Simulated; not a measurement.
# CsCl: short molecular dynamics of a 16-atom cell, part 2 of 2

How do the atoms of CsCl (database structure) move when started on their sites? Runs: PBE, 40 steps of 3 fs under a Nosé-Hoover thermostat at 100 K; r2SCAN, 30 steps of 1 fs under a Nosé-Hoover thermostat at 1000 K. The cell is a 2×2×2 supercell of the structure relaxed with r2SCAN.

Plane waves.

**7. Frames from the trajectory**

Extended XYZ, with forces in eV/Å:

```xyz
16
Lattice="0.000 7.004 7.004 7.004 0.000 7.004 7.004 7.004 0.000" Properties=species:S:1:pos:R:3:forces:R:3 pbc="T T T" time_fs=5.0 T=994 dE=0.0123
Cs   -0.022   -0.009    0.008    0.012    0.045   -0.028
Cl    3.494    3.531    3.509    0.015   -0.044   -0.005
Cs    3.508    3.485   -0.015    0.001    0.021    0.035
Cl    6.962    6.998    3.478    0.066    0.005    0.053
Cs    3.526    0.008    3.498   -0.051    0.014    0.009
Cl    7.024    3.520    7.001   -0.032   -0.012    0.000
Cs    7.014    3.509    3.482   -0.006   -0.002    0.050
Cl   10.510    6.962    7.023   -0.027    0.059   -0.036
Cs   -0.011    3.480    3.515    0.035    0.028   -0.020
Cl    3.461    7.027    6.998    0.054   -0.043    0.021
Cs    3.496    7.010    3.506   -0.020    0.002    0.001
Cl    7.038   10.541    7.027   -0.032   -0.060   -0.034
Cs    3.498    3.503    7.001    0.043    0.000    0.006
Cl    7.004    7.001   10.494   -0.009    0.004    0.014
Cs    7.009    7.011    7.019   -0.016   -0.006   -0.037
Cl   10.533   10.529   10.515   -0.033   -0.010   -0.027
16
Lattice="0.000 7.004 7.004 7.004 0.000 7.004 7.004 7.004 0.000" Properties=species:S:1:pos:R:3:forces:R:3 pbc="T T T" time_fs=10.0 T=975 dE=0.0485
Cs   -0.043   -0.018    0.017    0.024    0.092   -0.059
Cl    3.485    3.560    3.515    0.029   -0.088   -0.010
Cs    3.514    3.467   -0.030    0.001    0.045    0.070
Cl    6.921    6.992    3.454    0.125    0.010    0.103
Cs    3.550    0.016    3.495   -0.095    0.026    0.016
Cl    7.044    3.537    6.998   -0.062   -0.023    0.000
Cs    7.024    3.517    3.461   -0.013   -0.005    0.105
Cl   10.513    6.919    7.041   -0.055    0.114   -0.071
Cs   -0.022    3.458    3.529    0.075    0.055   -0.039
Cl    3.420    7.049    6.991    0.104   -0.089    0.042
Cs    3.490    7.017    3.509   -0.042    0.005    0.003
Cl    7.072   10.575    7.050   -0.066   -0.122   -0.073
Cs    3.494    3.504    6.998    0.087    0.003    0.011
Cl    7.004    6.997   10.481   -0.016    0.009    0.029
Cs    7.013    7.017    7.034   -0.026   -0.013   -0.072
Cl   10.559   10.552   10.523   -0.069   -0.020   -0.055
16
Lattice="0.000 7.004 7.004 7.004 0.000 7.004 7.004 7.004 0.000" Properties=species:S:1:pos:R:3:forces:R:3 pbc="T T T" time_fs=15.0 T=945 dE=0.1073
Cs   -0.064   -0.027    0.025    0.036    0.143   -0.092
Cl    3.477    3.588    3.521    0.041   -0.132   -0.015
Cs    3.520    3.450   -0.045    0.001    0.072    0.105
Cl    6.880    6.986    3.431    0.180    0.014    0.152
Cs    3.573    0.025    3.491   -0.132    0.038    0.022
Cl    7.064    3.554    6.995   -0.090   -0.033    0.001
Cs    7.034    3.524    3.441   -0.020   -0.007    0.165
Cl   10.516    6.878    7.059   -0.084    0.167   -0.103
Cs   -0.033    3.436    3.542    0.118    0.082   -0.058
Cl    3.379    7.071    6.985    0.148   -0.138    0.063
Cs    3.484    7.023    3.513   -0.068    0.009    0.004
Cl    7.105   10.608    7.072   -0.101   -0.185   -0.116
Cs    3.491    3.505    6.994    0.134    0.007    0.015
Cl    7.004    6.993   10.469   -0.021    0.013    0.045
Cs    7.018    7.024    7.049   -0.032   -0.023   -0.106
Cl   10.585   10.574   10.531   -0.108   -0.029   -0.083
16
Lattice="0.000 7.004 7.004 7.004 0.000 7.004 7.004 7.004 0.000" Properties=species:S:1:pos:R:3:forces:R:3 pbc="T T T" time_fs=20.0 T=904 dE=0.1866
Cs   -0.086   -0.035    0.033    0.048    0.196   -0.126
Cl    3.469    3.616    3.528    0.053   -0.174   -0.019
Cs    3.525    3.432   -0.060    0.000    0.102    0.138
Cl    6.840    6.980    3.409    0.230    0.018    0.199
Cs    3.597    0.033    3.487   -0.166    0.049    0.027
Cl    7.083    3.571    6.993   -0.117   -0.042    0.002
Cs    7.044    3.531    3.421   -0.028   -0.010    0.230
Cl   10.519    6.838    7.076   -0.113    0.215   -0.132
Cs   -0.043    3.414    3.555    0.165    0.107   -0.075
Cl    3.340    7.092    6.980    0.188   -0.188    0.083
Cs    3.478    7.029    3.517   -0.097    0.015    0.006
Cl    7.138   10.640    7.093   -0.137   -0.247   -0.164
Cs    3.487    3.505    6.991    0.181    0.013    0.019
Cl    7.004    6.990   10.457   -0.024    0.018    0.062
Cs    7.022    7.030    7.063   -0.034   -0.034   -0.138
Cl   10.610   10.596   10.538   -0.148   -0.037   -0.111
16
Lattice="0.000 7.004 7.004 7.004 0.000 7.004 7.004 7.004 0.000" Properties=species:S:1:pos:R:3:forces:R:3 pbc="T T T" time_fs=25.0 T=855 dE=0.2835
Cs   -0.107   -0.044    0.040    0.059    0.250   -0.163
Cl    3.461    3.642    3.534    0.063   -0.215   -0.022
Cs    3.531    3.415   -0.075   -0.001    0.134    0.169
Cl    6.802    6.974    3.389    0.276    0.021    0.242
Cs    3.620    0.041    3.483   -0.198    0.059    0.031
Cl    7.101    3.588    6.990   -0.142   -0.052    0.004
Cs    7.054    3.538    3.401   -0.036   -0.014    0.298
Cl   10.521    6.799    7.092   -0.142    0.260   -0.158
Cs   -0.053    3.392    3.568    0.214    0.131   -0.091
Cl    3.302    7.111    6.975    0.222   -0.238    0.103
Cs    3.472    7.036    3.520   -0.127    0.021    0.008
Cl    7.170   10.670    7.113   -0.172   -0.308   -0.215
Cs    3.484    3.506    6.988    0.230    0.019    0.021
Cl    7.003    6.986   10.445   -0.025    0.023    0.081
Cs    7.027    7.036    7.077   -0.033   -0.046   -0.170
Cl   10.634   10.618   10.545   -0.189   -0.045   -0.138
16
Lattice="0.000 7.004 7.004 7.004 0.000 7.004 7.004 7.004 0.000" Properties=species:S:1:pos:R:3:forces:R:3 pbc="T T T" time_fs=30.0 T=799 dE=0.3945
Cs   -0.128   -0.051    0.048    0.070    0.304   -0.200
Cl    3.454    3.667    3.540    0.071   -0.254   -0.026
Cs    3.537    3.398   -0.089   -0.002    0.168    0.198
Cl    6.766    6.968    3.370    0.319    0.023    0.282
Cs    3.643    0.050    3.480   -0.228    0.068    0.035
Cl    7.118    3.605    6.987   -0.164   -0.061    0.005
Cs    7.063    3.546    3.382   -0.045   -0.018    0.370
Cl   10.521    6.762    7.107   -0.169    0.301   -0.180
Cs   -0.063    3.370    3.581    0.265    0.153   -0.107
Cl    3.266    7.129    6.971    0.251   -0.289    0.120
Cs    3.466    7.042    3.524   -0.159    0.027    0.010
Cl    7.200   10.698    7.132   -0.207   -0.365   -0.269
Cs    3.482    3.507    6.985    0.280    0.025    0.022
Cl    7.003    6.983   10.434   -0.022    0.027    0.102
Cs    7.031    7.043    7.091   -0.030   -0.059   -0.201
Cl   10.657   10.640   10.551   -0.230   -0.052   -0.163
```

**8. Outcome**

What follows sums up all 2 parts.

| quantity | value |
| --- | --- |
| run 1: length | 40 steps of 3 fs |
| run 1: temperature, first and last step | 100 and 51 K |
| run 1: temperature, second half | mean 39 K, from 32 to 51 K |
| run 1: potential energy, second half | +8 meV/atom from this run's first step |
| run 1: largest change of the conserved energy | 0.01 meV/atom |
| run 1: mean square displacement, second half | Cl 0.023, Cs 0.010 Å² |
| run 2: length | 30 steps of 1 fs |
| run 2: temperature, first and last step | 1000 and 799 K |
| run 2: temperature, second half | mean 878 K, from 799 to 945 K |
| run 2: potential energy, second half | +15 meV/atom from this run's first step |
| run 2: largest change of the conserved energy | 0.00 meV/atom |
| run 2: mean square displacement, second half | Cl 0.031, Cs 0.009 Å² |

What this shows: Run 1: Against a set 100 K the second half averages 39 K with a spread of 6 K (in equilibrium 16 atoms would scatter by about 21 K, over a far longer run); 8 meV/atom has gone into potential energy, and a thermostat that acts over some 100 fs has not made it up in 120 fs. The conserved energy strays from its start by at most 0.01 meV/atom, under 0.1 % of the mean kinetic energy, so a step of 3 fs is short enough over this time. The farthest move is 0.24 Å, against a mean nearest distance of 3.5 Å at the start: no atom has changed site so far. Run 2: Against a set 1000 K the second half averages 878 K, going from 945 to 799 K over that half; 15 meV/atom has gone into potential energy, and a thermostat that acts over some 100 fs has not made it up in 30 fs. The conserved energy strays from its start by at most 0.00 meV/atom, under 0.1 % of the mean kinetic energy, so a step of 1 fs is short enough over this time. No atom gets farther than 0.30 Å from its start, with the drift of the whole removed, against a typical distance of 3.5 Å between sites at the start. Averages from a run of 120 fs with 16 atoms are rough.

Wall-clock times with 16 atoms in the input: PBE dynamics run, 2.6 min; r2SCAN dynamics run, 7 min. They ran on 4 threads of Arm Neoverse V1. Launch command: `dft run input.yaml --threads 4 --pin off --max-ram 5529MiB --backend cpu --events-out ev --progress --plain --runs-dir out`. Each time covers all that its run computed. The hosts were shared, and the program was a development build.
